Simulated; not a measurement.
GaP, one cell by several methods

```
Ga P
1.0
     0.00000    2.72525    2.72525
     2.72525    0.00000    2.72525
     2.72525    2.72525    0.00000
Ga P
1 1
Direct
  0.00000 0.00000 0.00000
  0.75000 0.75000 0.75000
```

Atom numbers follow the list: Ga1, P2.

The cell is COD entry 9008846, as deposited and not checked against the literature; nothing was relaxed.

Methods: DFT, PBE, PAW with the program's default frozen-core files, scalar-relativistic; DFT, PBE, all-electron PAW with datasets made for the crystal, scalar-relativistic; DFT, PBE, all-electron LAPW, scalar-relativistic.

For PAW: a Γ-centred 10×10×10 k mesh, Fermi–Dirac smearing of 0.05 eV, cutoff 420 eV, no spin polarisation. The crystal-made all-electron datasets (AE datasets) take a cutoff of 240 eV at this cell. LAPW targets a basis error of 0.5 meV/atom. The runs share mesh, smearing and spin set-up. Plane-wave (PAW) pressures include the program's estimate of the Pulay term.

Stress and pressure are positive in compression.

Levels count from the top of the valence band.

```json
{"quantity": "pressure (GPa)", "PAW": "2.51", "AE datasets": "2.48", "LAPW": "2.48"}
{"quantity": "band gap (eV)", "PAW": "1.595", "AE datasets": "1.597", "LAPW": "1.597"}
{"quantity": "highest filled level at X (eV)", "PAW": "-2.683", "AE datasets": "-2.681", "LAPW": "-2.681"}
{"quantity": "lowest empty level at X (eV)", "PAW": "1.656", "AE datasets": "1.657", "LAPW": "1.657"}
{"quantity": "highest filled level at L (eV)", "PAW": "-1.118", "AE datasets": "-1.117", "LAPW": "-1.117"}
{"quantity": "lowest empty level at L (eV)", "PAW": "1.674", "AE datasets": "1.677", "LAPW": "1.677"}
{"quantity": "highest filled level at Γ (eV)", "PAW": "0.000", "AE datasets": "0.000", "LAPW": "0.000"}
{"quantity": "lowest empty level at Γ (eV)", "PAW": "1.829", "AE datasets": "1.831", "LAPW": "1.831"}
```

PAW's pressure differs from the LAPW value by +0.02 GPa. Datasets made for the crystal and LAPW share parts of one code, so their agreement isn't an independent check.

Timing: 3 timed runs behind this (inputs of 2 atoms) took 9 to 25 s of wall time each, on one thread of Intel Xeon Platinum 8488C (Sapphire Rapids), where recorded. Some hosts were shared with other jobs. The program was a development build.
